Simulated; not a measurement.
Crystal: MnSe.

```
Se Mn
1.0
     0.00000    2.91000    2.91000
     2.91000    0.00000    2.91000
     2.91000    2.91000    0.00000
Se Mn
1 1
Direct
  0.75000 0.75000 0.75000
  0.00000 0.00000 0.00000
```

Alike in all runs: program unnamed; functional PBEsol; potentials or basis built-in PAW; cutoff 420 eV (not typed: the program's choice for these potentials); k mesh 7 × 7 × 7; occupations fermi-dirac, width 0.05 eV.

Task: Only the start or the spin constraint differs. Which run ends lowest in energy?
A. collinear spin, ferromagnetic start of up to 3 μB; fixed moment 3
B. collinear spin, ferromagnetic start of up to 1 μB; fixed moment 1
C. collinear spin, program default start; fixed moment 0
D. collinear spin, ferromagnetic start of up to 2 μB; fixed moment 2
E. collinear spin, ferromagnetic start of up to 4 μB; fixed moment 4
F. collinear spin, ferromagnetic start of up to 5 μB; fixed moment 5

Result: F.

```csv
start,free energy over the lowest (meV/atom),net moment (μB),site or absolute moments (μB),gap
"collinear spin, ferromagnetic start of up to 4 μB; fixed moment 4",109.2,4.00,Se -0.04; Mn +3.67,-
"collinear spin, ferromagnetic start of up to 3 μB; fixed moment 3",358.8,3.00,Se -0.12; Mn +2.93,-
"collinear spin, ferromagnetic start of up to 8 μB; fixed moment 8",4711.6,8.00,Se +1.08; Mn +4.76,-
"collinear spin, ferromagnetic start of up to 5 μB; fixed moment 5",0.0,5.00,Se +0.11; Mn +4.25,-
"collinear spin, ferromagnetic start of up to 2 μB; fixed moment 2",603.2,2.00,Se -0.12; Mn +2.04,-
"collinear spin, ferromagnetic start of up to 1 μB; fixed moment 1",768.6,1.00,Se -0.08; Mn +1.05,-
"collinear spin, program default start; fixed moment 0",824.6,0.00,-,-
"collinear spin, ferromagnetic start of up to 6 μB; fixed moment 6",1367.8,6.00,Se +0.43; Mn +4.42,-
```

All polarised runs hold their moment fixed, so the table maps the energy against it. A still lower state may exist.

Caveats: the total moment is fixed, so each spin has its own Fermi level; a cell with one magnetic atom can't hold antiferromagnetic order, which such compounds often take (some runs).

Time and hardware: 8 timed runs behind this (PBEsol single point; inputs of 2 atoms) needed 1.5 to 3.6 s of wall time each (median 2.9 s), on 2 threads of Arm Neoverse V2. Launch command: `dft run input.yaml --threads 2 --pin off --max-ram 5632MiB --backend cpu --events-out ev --progress --plain --runs-dir out`. The hosts were shared with other jobs. The program was a development build.
